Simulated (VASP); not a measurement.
**Ni3Sn: density of states with PBE**

The system is Ni3Sn.

```xyz
4
Lattice="0.0000 2.9690 2.9690 2.9690 0.0000 2.9690 2.9690 2.9690 0.0000" Properties=species:S:1:pos:R:3 pbc="T T T"
Ni    2.9690    2.9690    2.9690
Ni    1.4845    1.4845    1.4845
Ni    4.4535    4.4535    4.4535
Sn    0.0000    0.0000    0.0000
```

- Program: VASP 6.6.1
- Task: density of states
- Functional: PBE
- Potentials or basis: VASP PAW PBE potentials, release 64 (Ni, Sn_d)
- Cutoff: 520 eV
- k mesh: 12 × 12 × 12
- Occupations: gaussian, width 0.1 eV
- Spin: no spin polarisation
- Dipole correction: no
- k mesh for the DOS: 18 × 18 × 18
- Occupations for the DOS: tetrahedron
- Further INCAR settings: ALGO = Normal; EDIFF = 1e-06

```json
{
 "Valence electrons inside the program's atomic spheres": "Ni 9.21, 9.32; Sn 12.49"
}
```

Levels at points of the mesh, in eV from the Fermi level:
| k point | band 18 | band 19 | band 20 | band 21 | band 22 | band 23 | band 24 | band 25 | band 26 |
| --- | --- | --- | --- | --- | --- | --- | --- | --- | --- |
| (0.00, 0.00, 0.00) | -0.66 | -0.66 | -0.59 | -0.59 | 3.44 | 4.03 | 4.03 | 4.03 | 5.14 |
| (0.50, 0.00, 0.00) | -0.71 | -0.71 | -0.61 | -0.61 | -0.40 | 3.18 | 3.18 | 3.39 | 3.97 |
| (0.50, 0.50, 0.00) | -1.13 | -0.78 | -0.69 | -0.62 | -0.41 | -0.41 | -0.38 | 2.80 | 3.56 |

States per cell in windows of 0.5 eV (zero at the Fermi level; states under -8 eV left out):
| from (eV) | total | Ni1_d | Ni2_d | Ni3_d | Sn4_p | Ni2_p | Ni3_p |
| --- | --- | --- | --- | --- | --- | --- | --- |
| -8.0 | 0.00 | 0.00 | 0.00 | 0.00 | 0.00 | 0.00 | 0.00 |
| -7.5 | 0.00 | 0.00 | 0.00 | 0.00 | 0.00 | 0.00 | 0.00 |
| -7.0 | 0.02 | 0.00 | 0.00 | 0.00 | 0.00 | 0.00 | 0.00 |
| -6.5 | 0.25 | 0.01 | 0.01 | 0.01 | 0.05 | 0.01 | 0.01 |
| -6.0 | 0.94 | 0.03 | 0.05 | 0.05 | 0.17 | 0.03 | 0.03 |
| -5.5 | 0.49 | 0.02 | 0.04 | 0.04 | 0.08 | 0.01 | 0.01 |
| -5.0 | 0.54 | 0.04 | 0.05 | 0.05 | 0.10 | 0.02 | 0.02 |
| -4.5 | 0.69 | 0.07 | 0.08 | 0.08 | 0.12 | 0.02 | 0.02 |
| -4.0 | 1.62 | 0.22 | 0.28 | 0.28 | 0.25 | 0.05 | 0.05 |
| -3.5 | 1.57 | 0.20 | 0.33 | 0.33 | 0.23 | 0.04 | 0.04 |
| -3.0 | 2.52 | 0.42 | 0.72 | 0.72 | 0.11 | 0.03 | 0.03 |
| -2.5 | 6.43 | 2.11 | 1.67 | 1.67 | 0.07 | 0.08 | 0.08 |
| -2.0 | 4.65 | 0.47 | 1.79 | 1.79 | 0.03 | 0.04 | 0.04 |
| -1.5 | 3.00 | 0.21 | 1.28 | 1.28 | 0.01 | 0.01 | 0.01 |
| -1.0 | 8.82 | 4.50 | 1.99 | 1.99 | 0.03 | 0.01 | 0.01 |
| -0.5 | 2.28 | 0.86 | 0.58 | 0.58 | 0.05 | 0.02 | 0.02 |
| 0.0 | 1.17 | 0.34 | 0.27 | 0.27 | 0.06 | 0.03 | 0.03 |
| 0.5 | 0.85 | 0.20 | 0.17 | 0.17 | 0.07 | 0.03 | 0.03 |
| 1.0 | 0.62 | 0.12 | 0.11 | 0.11 | 0.06 | 0.03 | 0.03 |
| 1.5 | 0.52 | 0.09 | 0.08 | 0.08 | 0.07 | 0.03 | 0.03 |
| 2.0 | 0.39 | 0.06 | 0.05 | 0.05 | 0.06 | 0.02 | 0.02 |
| 2.5 | 0.30 | 0.04 | 0.04 | 0.04 | 0.05 | 0.02 | 0.02 |
| 3.0 | 0.62 | 0.04 | 0.09 | 0.09 | 0.05 | 0.02 | 0.02 |
| 3.5 | 0.97 | 0.06 | 0.10 | 0.10 | 0.04 | 0.04 | 0.04 |
| 4.0 | 0.73 | 0.05 | 0.06 | 0.06 | 0.04 | 0.04 | 0.04 |
| 4.5 | 0.60 | 0.05 | 0.05 | 0.05 | 0.05 | 0.04 | 0.04 |
| 5.0 | 0.60 | 0.05 | 0.05 | 0.05 | 0.07 | 0.04 | 0.04 |
| 5.5 | 0.34 | 0.03 | 0.03 | 0.03 | 0.04 | 0.02 | 0.02 |
| 6.0 | 0.19 | 0.01 | 0.02 | 0.02 | 0.02 | 0.01 | 0.01 |
| 6.5 | 0.09 | 0.01 | 0.01 | 0.01 | 0.01 | 0.00 | 0.00 |
| 7.0 | 0.03 | 0.00 | 0.00 | 0.00 | 0.00 | 0.00 | 0.00 |
| 7.5 | 0.00 | 0.00 | 0.00 | 0.00 | 0.00 | 0.00 | 0.00 |

Wall time 2.5 min on 1 thread of AMD EPYC 9R45 96-Core Processor (Zen 5), on a shared host, peak memory 0.33 GiB.

 Spin polarisation is off, so any magnetic state and its effect on volume and gap are missing.
